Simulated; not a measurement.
# AlN: B interstitial

Computed with DFT PBE, scalar-relativistic, plane waves, PAW. (420 eV cutoff, 2×2×2 k-mesh, Gaussian smearing of 0.01 eV, collinear spin in charge 0, +2 alone)

Host crystal, relaxed:

```
Al N
1.0
     0.00000    2.20159    2.20159
     2.20159    0.00000    2.20159
     2.20159    2.20159    0.00000
Al N
1 1
Direct
  0.00000 0.00000 0.00000
  0.75000 0.75000 0.75000
```

Supercell of 32 atoms, rows in host cell vectors: 1 1 -3; -3 1 1; 1 1 1. Atoms relax at the host's cell, keeping the symmetry that the supercell leaves at the site. The cell is small, so energies carry finite-size errors of tenths of an eV. The host's Kohn–Sham gap is 3.31 eV. Atoms are taken from and returned to the elements' standard states. Charged cells are corrected for image charges with the computed static dielectric tensor (mean 8.7) and aligned with the host's potential at far atoms (alignment terms reach 0.15 eV; the program doubts the alignment in some charges, where it is up to 0.12 eV). No band-filling term is added, and the Fermi level counts from the host's valence band top.

Defect: B interstitial at (0.250, 0.250, 0.250) of the host cell.

(1) What is the formation energy of the neutral defect?

(2) Does the neutral defect carry a moment, and how do its surroundings relax?

(3) Charges +2, +1, 0 were computed. Which is stable where in the gap?

Results:

(1) 9.60 eV.

(2) It changes the cell's moment by 0.50 μB (a fraction, from partly filled bands). The nearest neighbours before are 4 Al at 1.91 Å, 6 N at 2.20 Å; after relaxation the atoms near the site are 4 Al at 2.04 Å, 6 N at 2.25 Å; the largest move is 0.13 Å.

(3) Among the charges computed the stable one is +2 at the valence band top, changing to +1 at 1.54 eV, changing to 0 at 3.15 eV. In charge 0 the cell has partly filled bands: a level of the defect may be part filled, the carrier may sit in the host's bands, or levels may cross between the k points, so transitions that involve it are doubtful. Other sites of the defect weren't tried. Levels between neighbouring charges: (+2/+1) 1.54 eV, (+1/0) 3.15 eV.

Cost: 7 of the runs behind this took 0.82 to 24 s of wall time each (median 4 s), on 1 to 8 threads of AMD EPYC 7B13 (Zen 3) or Arm Neoverse V2 (where recorded). Of these: PBE single point (32 atoms), 1.2 s on 4 threads; PBE relaxation (3 runs, 33 atoms), 6.8 to 24 s each on 4 threads. Launch command of the longest: `dft run input.yaml --threads 4 --pin off --max-ram 10240MiB --backend cpu --events-out ev --progress --plain --runs-dir out`. The times give a sense of scale, and aren't a controlled comparison. Some machines were shared, so the times are rough. The program was a development build.
